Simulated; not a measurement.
The system is NiTe2 (Melonite).

```
CELL_PARAMETERS angstrom
3.86100 0.00000 0.00000
-1.93050 3.34372 0.00000
0.00000 0.00000 5.29700
ATOMIC_POSITIONS crystal
Te 0.66667 0.33333 0.75000
Te 0.33333 0.66667 0.25000
Ni 0.00000 0.00000 0.00000
```

Base run:

* Program: an electronic-structure code
* Functional: PBE
* Potentials or basis: built-in PAW
* Cutoff: 420 eV (not typed: the program's choice for these potentials)
* k mesh: 8 × 8 × 5
* Occupations: gaussian, width 0.011 eV
* Spin: collinear spin, ferromagnetic start
* Starting moments: [0.0, 0.0, 1.0] μB

Its results: band gap on the k mesh none (metal or under the smearing width); pressure 1.0 GPa; net moment 0.12 μB per cell; largest force 0.006 eV/Å.

**Question.** The run is repeated on the same cell with these changes: occupations from gaussian, width 0.011 eV to fermi-dirac, width 0.05 eV. What comes out?

**Answer.** Band gap on the k mesh none (metal or under the smearing width); pressure 1.0 GPa; net moment 0.00 μB per cell; largest force 0.033 eV/Å.

Caveats: spin-orbit coupling is left out, which moves the levels of the heavy elements (some runs); the starting moments weren't kept (some runs).

Wall-clock times with 3 atoms in the input: PBE single point, 4.7 s; PBE band structure, 7.4 s. They ran on 2 threads of Intel Xeon 6975P-C (Granite Rapids). Each time covers all that its run computed. The hosts were shared with other jobs. The program was a development build.
